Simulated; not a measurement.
**Competing collinear orders in MnRh (Pm-3m)**

```
Mn Rh
1.0
     3.04400    3.04400    0.00000
     3.04400    0.00000    3.04400
     3.04400    0.00000   -3.04400
Mn Rh
2 2
Direct
  0.00000 0.00000 0.00000
  0.00000 0.50000 0.50000
  0.50000 0.25000 0.75000
  0.50000 0.75000 0.25000
```

The source of the geometry is a structure as deposited in COD, repeated to hold the magnetic orders; atoms and cell stay fixed.

Functional, mesh and filling: PBE, 12×12×12 k mesh, Fermi–Dirac smearing of 0.05 eV. PAW means the program on its default frozen-core files; LAPW is all-electron LAPW. Site moments are integrated in spheres about the atoms, whose radii differ between the methods. Start moments of the first PAW run (μB): Mn1 4, Mn2 4.

Energies count from the run that starts all moments parallel. Patterns list the atoms that start with 0.5 μB or more.

```tsv
start	ΔF PAW (meV/atom)	ΔF LAPW (meV/atom)	largest moment, PAW (μB)	M, PAW (μB/cell)	order at the end, PAW	P, PAW (GPa)
Mn1↑, Mn2↑	0.0	0.0	?	8.18	kept	-2.1
Mn1↑, Mn2↓	+37.2	+38.2	3.54	0.00	kept	-1.6
no spin polarisation	?	–	0.00	0.00	–	-19.3
```

What belongs in the row "Mn1↑, Mn2↑", column "largest moment, PAW (μB)"?

3.47.

Fill in "ΔF PAW (meV/atom)" for the row "no spin polarisation".

+635.4.

Map the PAW energies of the orders that kept their pattern on E = −Σ J s_i s_j over ordered pairs, with couplings only between Mn atoms 3.04 Å apart. What J follows?

Per Mn atom, ΔE = Σ J·(n_parallel state − n_order), where n is the mean of Σ s_i s_j over a shell: Mn1↑, Mn2↓ has ΔE = +74.4 meV and Δn = 12.0. This gives J(3.04 Å) = +6.20 meV, which fits exactly since there are as many orders as couplings. All other shells are lumped into these numbers, so they are effective couplings.

The lowest of these ends as follows. Site moments (μB): Mn1 3.47, Mn2 3.47, Rh3 0.53, Rh4 0.53. Cell moment 8.18 μB. Orders of other supercells weren't tried and can lie lower.

The runs typed with the search for lower states off end where their start leads. None of this fixes the real material's magnetic order: only patterns that fit the cell were computed, at zero temperature, with a functional that can overstate moments.

Time and hardware: 5 timed runs behind this (inputs of 4 atoms) took 1.2 to 34 s of wall time each (median 5.1 s), on 2 threads of AMD EPYC 9R45 (Zen 5). Launch command: `dft run input.yaml --threads 2 --pin off --max-ram 6144MiB --backend cpu --events-out ev --progress --plain --runs-dir out`. The hosts were shared with other jobs. The program was a development build.
